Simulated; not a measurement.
# Bi2Pd (Urvantsevite) (P1): convergence with wavefunction cutoff

Aim: find how far wavefunction cutoff must go before the results for Bi2Pd (Urvantsevite) settle, at PBEsol. This setting moves, with any that are tied to it; all else stays.

All numbers are computed with an electronic-structure code; they aren't measurements. Logs are shortened: lines on timing, memory, paths and dates and some standing lists are left out, and cuts for length are marked.

## Step 1: The cell of the first run

The typed cell holds 3 atoms: a = 6.913 Å, b = 6.913 Å, c = 6.913 Å, α = 151.85°, β = 151.85°, γ = 40.23°.

The cell isn't the ideal one: atoms moved at random, drawn with an rms of 0.05 Å.

## Step 2: With wavefunction cutoff 200 eV

input.yaml

```yaml
crystal:
  lattice:
    - [-1.681, 1.681, 6.4915]
    - [1.681, -1.681, 6.4915]
    - [1.681, 1.681, -6.4915]
  atoms:
    - { symbol: Bi, position: [0.623073, 0.639174, -0.010659] }
    - { symbol: Bi, position: [0.370892, 0.353763, 0.001818] }
    - { symbol: Pd, position: [0.008321, -0.012295, -0.002285] }
hamiltonian:
  xc: pbesol
  pseudopotentials: { kind: paw }
kpoints:
  mp_grid: { grid: [6, 6, 8] }
scf:
  occupations: { method: methfessel_paxton, width: 0.1 }
output:
  forces: true
  stress: true
  eigenvalues: true
basis:
  ecutwfc: "200 eV"
```

Potentials or basis: built-in PAW.

Started as:

```console
$ dft run input.yaml --threads 2 --pin off --max-ram 5632MiB --backend cpu --events-out ev --progress --plain --runs-dir out
```

What it wrote:

```text
Warning: basis.ecutwfc = 200 eV is below the records' recommended 420 eV, and the density's cutoff is lower with it unless basis.ecutrho_ratio is high enough to keep the records' density cutoff: compare with a run at a higher cutoff
Warning: RAYON_NUM_THREADS=2 ignored (pool sized by the plan → 2); use --threads N
basis.fft_grid_basis auto: the FFT boxes are laid along the combinations [[1, 0, 1], [0, 1, 1], [0, 0, 1]] of the cell's own vectors, 3.362, 3.362 and 6.913 Å long. The dense box has 16×16×32 points. Along the cell's own vectors, as sized, it would have 32×32×32, 4.00 times as many. basis.fft_grid_basis: typed keeps the cell's own vectors: state it where this run's energies or levels are differenced outside the engine with another run's, or held beside a run that keeps those vectors.
Engine: dft, x86_64-unknown-linux-gnu
Pseudopotentials: kind: paw
Pseudopotential: Bi, paw, valence charge 15, recommended cutoff 420 eV (normal), Bi.paw
Pseudopotential: Pd, paw, valence charge 18, recommended cutoff 420 eV (normal), Pd.paw
Functional definition: PBEsol
  exchange = pbesol_x
  correlation = pbesol_c
Crystal: 3 atoms, lattice volume = 73.374 Å³
Basis set: ecut = 200 eV, 475 PW (Γ), FFT grids on a1+a3, a2+a3, a3, exchange–correlation on 32×32×64 points (8 copies of the dense FFT grid, shifted against one another)
Bands: 29, of which v1, the nominal top of the filled ones, is band 24 counted from 1 (23 counted from 0)
Symmetry: 1 space group operations
Space group: P1 (ITA 1), of the structure as read, at distance tolerance 4.2e-5 Å
k-points: 148 of 288 (time reversal used)
Non-local potential: Bi, projectors of the file, l = 0: 2, l = 1: 2, l = 2: 2, l = 3: 2
Non-local potential: Pd, projectors of the file, l = 0: 2, l = 1: 2, l = 2: 2, l = 3: 1
PAW form: soft (Blöchl's): semilocal exchange-correlation on the pseudo side does not see the compensation charge
PAW frozen core: Bi, regenerated for the run's functional, and the local potential with it (the file was generated under x = pbe(κ = 0.804, μ = 0.2195149727645171), c = pbe(β = 0.06672455060314922))
PAW frozen core: Pd, regenerated for the run's functional, and the local potential with it (the file was generated under x = pbe(κ = 0.804, μ = 0.2195149727645171), c = pbe(β = 0.06672455060314922))
PAW one-centre angular grid: Bi, 590 points (default); XC on 64 Gauss nodes
[... 25 lines left out ...]
  E_band       = -364.644315
  E_kinetic    = 1221.396560
  E_local      = -5386.280495  (includes V_loc(G=0)·N_el)
  E_nonlocal   = 1230.293959
  E_hartree    = 1984.937283
  E_xc         = -490.084613
  E_vxc        = -526.865953  (∫ρ·V_xc dr)
  E_paw        = -24668.694009  (= ΣΔE_a)
  E_vpaw       = -873.058774  (= ΣTr[D̂ρ^β])
  E_aug_tail   = -0.005532  (compensation charges beyond the density's cutoff)
  E_ewald      = -5253.659298
  E_core_change = 0.482029  (= ΣΔE_core)
  E_smearing   = -0.000199  (= −TS)
  E_closure    = -0.000000  (closes the sum)
  Σ components = -31361.614317   (vs F -31361.614317, Δ=0.00e0)
--- Forces (eV/Å), atoms counted from 1 ---
  atom   1  Bi     0.06348834    -0.10333237     0.41540593
  atom   2  Bi     0.02144434    -0.00452346    -0.41942198
  atom   3  Pd    -0.08493105     0.10785548     0.00401725
  max |Σ_I F_I| component: 1.63e-6 eV/Å
--- Stress (GPa, compression-positive) ---
        0.407719       0.116418       0.153978
        0.116418       0.478063      -0.801975
        0.153978      -0.801975      -1.442771
  P = ⅓ Tr σ = -0.1857 GPa (-1.857 kbar)
--- Band table (eV; the first three rows and the last of 148) ---
  k-point 0: bands = ["-72.9055", "-37.7647", "-37.7591", "-37.6578", "-9.5273", "-9.3772", "-9.3717", "-9.3222", "-9.3021", "-9.2958", "-9.2728", "-9.2210", "-9.2175", "-8.9317", "0.5297", "2.3609", "8.1522", "10.4720", "11.0738", "11.0761", "11.4462", "11.6290", "16.2930", "17.1337", "17.1462", "17.5051", "17.5143", "18.7392", "20.1862"]
  k-point 1: bands = ["-72.9015", "-37.7043", "-37.6198", "-37.6048", "-9.3935", "-9.2890", "-9.2396", "-9.2203", "-9.1630", "-9.0774", "-9.0454", "-9.0357", "-9.0151", "-8.9051", "0.9154", "2.6294", "8.6202", "10.6834", "10.9491", "11.3817", "11.4540", "11.6226", "14.6878", "15.0556", "16.0190", "16.0823", "17.6815", "21.0443", "22.6587"]
  k-point 2: bands = ["-72.9005", "-37.6802", "-37.6609", "-37.6409", "-9.4426", "-9.3862", "-9.2759", "-9.2206", "-9.1811", "-9.1363", "-9.0732", "-9.0290", "-8.9833", "-8.8736", "1.9818", "3.3724", "9.5415", "10.3881", "10.8233", "11.1272", "11.2883", "11.5684", "12.9143", "13.7072", "14.2250", "14.3523", "17.7772", "20.2297", "22.0794"]
  k-point 147: bands = ["-72.9014", "-37.6594", "-37.6373", "-37.6284", "-9.3636", "-9.3251", "-9.2642", "-9.2565", "-9.2065", "-9.1916", "-9.0916", "-8.9511", "-8.9058", "-8.8882", "1.1740", "1.3610", "9.9657", "10.6154", "11.3206", "11.3333", "11.6085", "11.6930", "12.5724", "16.1275", "16.1377", "19.2356", "19.2650", "20.1777", "21.2390"]
```

Run time: 4.9 s. Hardware: 2 threads of Intel Xeon Platinum 8259CL at 2.50GHz (Skylake/Cascade Lake), shared host; peak memory 0.38 GiB.

Results:

```
Free energy            : -31361.6143 eV
Pressure               : -0.2 GPa
Largest force          : 0.433 eV/Å
Band gap on the k mesh : none (metal or under the smearing width)
```

## Step 3: With wavefunction cutoff 250 eV

Edit input.yaml of step 2 so:

```diff
@@ -21,2 +21,2 @@
 basis:
-  ecutwfc: "200 eV"
+  ecutwfc: "250 eV"
```

Potentials or basis: built-in PAW.

Started as:

```console
$ dft run input.yaml --threads 2 --pin off --max-ram 5632MiB --backend cpu --events-out ev --progress --plain --runs-dir out
```

It took 6.3 s on 2 threads of Intel Xeon Platinum 8259CL at 2.50GHz (Skylake/Cascade Lake), shared host; peak memory 0.44 GiB.

What came out:

| Item | Value |
| --- | --- |
| Free energy | -31387.4761 eV |
| Pressure | -0.3 GPa |
| Largest force | 0.171 eV/Å |
| Band gap on the k mesh | none (metal or under the smearing width) |

## Step 4: With wavefunction cutoff 300 eV

Edit input.yaml of step 3 so:

```diff
@@ -21,2 +21,2 @@
 basis:
-  ecutwfc: "250 eV"
+  ecutwfc: "300 eV"
```

Started as:

```console
$ dft run input.yaml --threads 2 --pin off --max-ram 5632MiB --backend cpu --events-out ev --progress --plain --runs-dir out
```

Wall time 6.8 s (2 threads of Intel Xeon Platinum 8259CL at 2.50GHz (Skylake/Cascade Lake), shared host); peak memory 0.47 GiB.

What came out:

```yaml
Free_energy: -31390.9639 eV
Pressure: -1.4 GPa
Largest_force: 0.181 eV/Å
Band_gap_on_the_k_mesh: none (metal or under the smearing width)
```

## Step 5: With wavefunction cutoff 350 eV

Edit input.yaml of step 4 so:

```diff
@@ -21,2 +21,2 @@
 basis:
-  ecutwfc: "300 eV"
+  ecutwfc: "350 eV"
```

Started as:

```console
$ dft run input.yaml --threads 2 --pin off --max-ram 5632MiB --backend cpu --events-out ev --progress --plain --runs-dir out
```

Run time: 8.2 s. Hardware: 2 threads of Intel Xeon Platinum 8259CL at 2.50GHz (Skylake/Cascade Lake), shared host; peak memory 0.51 GiB.

Results:

* Free energy: -31391.3183 eV
* Pressure: -1.4 GPa
* Largest force: 0.174 eV/Å
* Band gap on the k mesh: none (metal or under the smearing width)

## Step 6: With wavefunction cutoff 400 eV

Edit input.yaml of step 5 so:

```diff
@@ -21,2 +21,2 @@
 basis:
-  ecutwfc: "350 eV"
+  ecutwfc: "400 eV"
```

Potentials or basis: built-in PAW.

Started as:

```console
$ dft run input.yaml --threads 2 --pin off --max-ram 5632MiB --backend cpu --events-out ev --progress --plain --runs-dir out
```

Wall time 10 s (2 threads of Intel Xeon Platinum 8259CL at 2.50GHz (Skylake/Cascade Lake), shared host); peak memory 0.55 GiB.

Results (log left out):

```yaml
Free_energy: -31391.3359 eV
Pressure: -1.4 GPa
Largest_force: 0.174 eV/Å
Band_gap_on_the_k_mesh: none (metal or under the smearing width)
```

## Step 7: With wavefunction cutoff 450 eV

Edit input.yaml of step 6 so:

```diff
@@ -21,2 +21,2 @@
 basis:
-  ecutwfc: "400 eV"
+  ecutwfc: "450 eV"
```

Started as:

```console
$ dft run input.yaml --threads 2 --pin off --max-ram 5632MiB --backend cpu --events-out ev --progress --plain --runs-dir out
```

It took 11 s on 2 threads of Intel Xeon Platinum 8259CL at 2.50GHz (Skylake/Cascade Lake), shared host; peak memory 0.57 GiB.

It converged, with:

| Property | Result |
| --- | --- |
| Free energy | -31391.3387 eV |
| Pressure | -1.4 GPa |
| Largest force | 0.175 eV/Å |
| Band gap on the k mesh | none (metal or under the smearing width) |

## Step 8: With wavefunction cutoff 500 eV

Edit input.yaml of step 7 so:

```diff
@@ -21,2 +21,2 @@
 basis:
-  ecutwfc: "450 eV"
+  ecutwfc: "500 eV"
```

Started as:

```console
$ dft run input.yaml --threads 2 --pin off --max-ram 5632MiB --backend cpu --events-out ev --progress --plain --runs-dir out
```

Wall time 13 s (2 threads of Intel Xeon Platinum 8259CL at 2.50GHz (Skylake/Cascade Lake), shared host); peak memory 0.61 GiB.

The run converged. Its results:

```
Free energy            : -31391.3407 eV
Pressure               : -1.4 GPa
Largest force          : 0.175 eV/Å
Band gap on the k mesh : none (metal or under the smearing width)
```

## Step 9: With wavefunction cutoff 600 eV

Edit input.yaml of step 8 so:

```diff
@@ -21,2 +21,2 @@
 basis:
-  ecutwfc: "500 eV"
+  ecutwfc: "600 eV"
```

Potentials or basis: built-in PAW.

Started as:

```console
$ dft run input.yaml --threads 2 --pin off --max-ram 5632MiB --backend cpu --events-out ev --progress --plain --runs-dir out
```

Wall time 17 s (2 threads of Intel Xeon Platinum 8259CL at 2.50GHz (Skylake/Cascade Lake), shared host); peak memory 0.71 GiB.

It converged, with:

| Item | Value |
| --- | --- |
| Free energy | -31391.3414 eV |
| Pressure | -1.4 GPa |
| Largest force | 0.175 eV/Å |
| Band gap on the k mesh | none (metal or under the smearing width) |

## Step 10: With wavefunction cutoff 800 eV

Edit input.yaml of step 9 so:

```diff
@@ -21,2 +21,2 @@
 basis:
-  ecutwfc: "600 eV"
+  ecutwfc: "800 eV"
```

Started as:

```console
$ dft run input.yaml --threads 2 --pin off --max-ram 5632MiB --backend cpu --events-out ev --progress --plain --runs-dir out
```

It took 22 s on 2 threads of Intel Xeon Platinum 8259CL at 2.50GHz (Skylake/Cascade Lake), shared host; peak memory 0.89 GiB.

Results (log left out):

* Free energy: -31391.3421 eV
* Pressure: -1.4 GPa
* Largest force: 0.175 eV/Å
* Band gap on the k mesh: none (metal or under the smearing width)

## Step 11: Summary

```
wavefunction cutoff  energy less the tightest run, at zero smearing (meV/atom)  pressure (GPa)  largest force (eV/Å)  SCF cycles  CPU time (s)  peak memory (GiB)
             200 eV                                                    9909.26           -0.19                 0.433           9           9.5               0.38
             250 eV                                                    1288.67           -0.35                 0.171           8            12               0.44
             300 eV                                                     126.08           -1.39                 0.181           7            13               0.47
             350 eV                                                       7.94           -1.37                 0.174           7            16               0.51
             400 eV                                                       2.07           -1.36                 0.174           7            20               0.55
             450 eV                                                       1.12           -1.37                 0.175           7            22               0.57
             500 eV                                                       0.46           -1.37                 0.175           7            25               0.61
             600 eV                                                       0.22           -1.37                 0.175           7            34               0.71
             800 eV                                                       0.00           -1.37                 0.175           7            44               0.89
```

Against the tightest run, the energy stays within 1 meV/atom from 500 eV on; the pressure stays within 0.1 GPa from 300 eV on; the largest force stays within 0.005 eV/Å from 350 eV on. The tightest run that finished is the yardstick and may itself not be fully converged.

Caveats: spin-orbit coupling is left out, which moves the levels of the heavy elements; the PAW data sets come from PBE, with cores solved anew for the run's functional, which leaves a small shift of forces and pressure.
